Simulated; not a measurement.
## MoSe$_{2}$: stiffness from a series of strains

```yaml
crystal:
  lattice:
    - [1.64600, 0.95032, 6.46400]
    - [-1.64600, 0.95032, 6.46400]
    - [0.00000, -1.90064, 6.46400]
  atoms:
    - { symbol: Mo, position: [0.66670, 0.66670, 0.66670] }
    - { symbol: Se, position: [0.25037, 0.25037, 0.25037] }
    - { symbol: Se, position: [0.41670, 0.41670, 0.41670] }
```

Atom numbers follow the list: Mo1, Se2, Se3.

Conventional cell: a = 3.292 Å, b = 3.292 Å, c = 19.392 Å, α = 90.00°, β = 90.00°, γ = 120.00°. Mo (atom 1) has 6 Se at 2.49 Å as nearest neighbours. Se (atom 2) has 3 Mo at 2.49 Å as nearest neighbours. Se (atom 3) is surrounded by 3 Mo at 2.49 Å.

The geometry is COD entry 1528933, unchecked; take it as a test cell.

All numbers below come from DFT, PBE, all-electron LAPW, scalar-relativistic.

The runs use a Γ-centred 13×13×13 k mesh, Fermi–Dirac smearing of 0.08 eV, basis error target 1 meV/atom, no spin polarisation.

The strain is applied along the Cartesian axes of the cell as listed (the other components stay zero). Fractional coordinates are held (clamped ions).

σ is the change of stress from the unstrained cell, whose pressure is 7.69 GPa (positive in compression); in σ tension is positive, so slopes are stress–strain coefficients at that pressure.

Only quantities that a quadratic follows smoothly over the whole series are listed; rougher ones are left out.

```
εxx = εyy  σzz (GPa)  σxx (GPa)
  -0.0300      -7.95     -10.71
  -0.0100      -2.40      -3.25
   0.0000       0.00       0.00
   0.0100       2.17       2.96
   0.0200       4.13       5.65
   0.0300       5.91       8.10
```

Problem. Fit the series and read off the stiffness at zero strain.

Solution. Least-squares fits y = p0 + p1 x + p2 x² to the rows give σzz (GPa): p1 = 231, p2 = -1100; σxx (GPa): p1 = 313, p2 = -1500. So C13 + C23 = 231 GPa and C11 + C12 = 313 GPa, for these axes.

Problem. One run, at εxx = εyy = -0.0200, is withheld. Predict its row.

Solution. The fits give -5.07, -6.84; the run gave -5.04, -6.81.

Run times: 7 timed runs behind this (inputs of 3 atoms) took 3 to 7.1 min of wall time each (median 3.7 min), on one thread of various Arm Neoverse and Intel Xeon processors. Launch command: `dft run input.yaml --threads 1 --pin off --max-ram 4096MiB --backend cpu --events-out ev --progress --plain --runs-dir out`. The hosts were shared with other jobs. The program was a development build.
